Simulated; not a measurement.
Predict the output of the script below (the Python package of the program (0.2.0)).

Script `convert_li2crcl4.py`:
```python
"""Chain to YAML and back, for Li2CrCl4."""

from pathlib import Path

import dft as az

XC = "pbesol"
KMESH = (5, 5, 8)
SCF_TOL = 1e-06
EXTRA_BANDS = 12
OCCUPATIONS = "Fermi-Dirac"
SIGMA = 0.3

system = (
    az.Lattice.of((3.743567, -5.077206, 0.0), (3.743567, 5.077206, 0.0), (-0.362339, 0.0, 3.780443))
    .atom("Li", (0.0, 0.5, 0.5))
    .atom("Li", (0.5, 0.0, 0.5))
    .atom("Cr", (0.0, 0.0, 0.0))
    .atom("Cl", (0.241772, 0.241772, 0.464263))
    .atom("Cl", (0.236769, 0.763231, 0.0))
    .atom("Cl", (0.758228, 0.758228, 0.535737))
    .atom("Cl", (0.763231, 0.236769, 0.0))
    .moments(Cr=3.9)
)

base = (
    system.calculation()
    .functional(XC)
    .kpoints(*KMESH, shift=0.5)
    .scf(tolerance=SCF_TOL, extra_bands=EXTRA_BANDS, lower_state_search="light")
    .accuracy("high")
    .pseudopotentials("nc")
    .spin("collinear")
    .occupations(OCCUPATIONS, width=SIGMA)
    .elastic("clamped_ion")
)
Path("written.yaml").write_text(base.to_yaml())
back = az.Calculation.from_yaml("written.yaml")
print(back.to_python())
print("same input:", back.to_yaml() == base.to_yaml())
```

```console
$ python convert_li2crcl4.py
(
    az.Lattice.of(((3.743567, -5.077206, 0.0), (3.743567, 5.077206, 0.0), (-0.362339, 0.0, 3.780443)))
    .atom("Li", (0.0, 0.5, 0.5))
    .atom("Li", (0.5, 0.0, 0.5))
    .atom("Cr", (0.0, 0.0, 0.0))
    .atom("Cl", (0.241772, 0.241772, 0.464263))
    .atom("Cl", (0.236769, 0.763231, 0.0))
    .atom("Cl", (0.758228, 0.758228, 0.535737))
    .atom("Cl", (0.763231, 0.236769, 0.0))
    .moments({"Cr": 3.9})
    .calculation()
    .accuracy("high")
    .kpoints(5, 5, 8, shift=(0.5, 0.5, 0.5))
    .functional("pbesol")
    .pseudopotentials(kind="nc")
    .spin("collinear")
    .scf(extra_bands=12, tolerance=1e-06, lower_state_search="light")
    .occupations(method="fermi_dirac", width=0.3)
    .elastic(mode="clamped_ion")
)

same input: True
```

`written.yaml`, as written:
```yaml
crystal:
  lattice:
    - [3.743567, -5.077206, 0.0]
    - [3.743567, 5.077206, 0.0]
    - [-0.362339, 0.0, 3.780443]
  atoms:
    - { symbol: Li, position: [0.0, 0.5, 0.5] }
    - { symbol: Li, position: [0.5, 0.0, 0.5] }
    - { symbol: Cr, position: [0.0, 0.0, 0.0] }
    - { symbol: Cl, position: [0.241772, 0.241772, 0.464263] }
    - { symbol: Cl, position: [0.236769, 0.763231, 0.0] }
    - { symbol: Cl, position: [0.758228, 0.758228, 0.535737] }
    - { symbol: Cl, position: [0.763231, 0.236769, 0.0] }
accuracy: high
kpoints:
  mp_grid:
    grid: [5, 5, 8]
    shift: [0.5, 0.5, 0.5]
hamiltonian:
  xc: pbesol
  pseudopotentials:
    kind: nc
magnetization:
  spin_polarized: true
  per_species:
    Cr: 3.9
scf:
  n_extra_bands: 12
  convergence:
    dr2_threshold: 1.0e-06
  lower_state_search: light
  occupations:
    method: fermi_dirac
    width: 0.3
elastic:
  mode: clamped_ion
```

The input is only written out: it wasn't run, and its settings aren't tested. The structure comes from a database and needn't be a stable phase.

The run behind this (7 atoms in its input) took 0.5 s on one thread of Arm Neoverse V1. The host was shared with other jobs. The program was a development build.
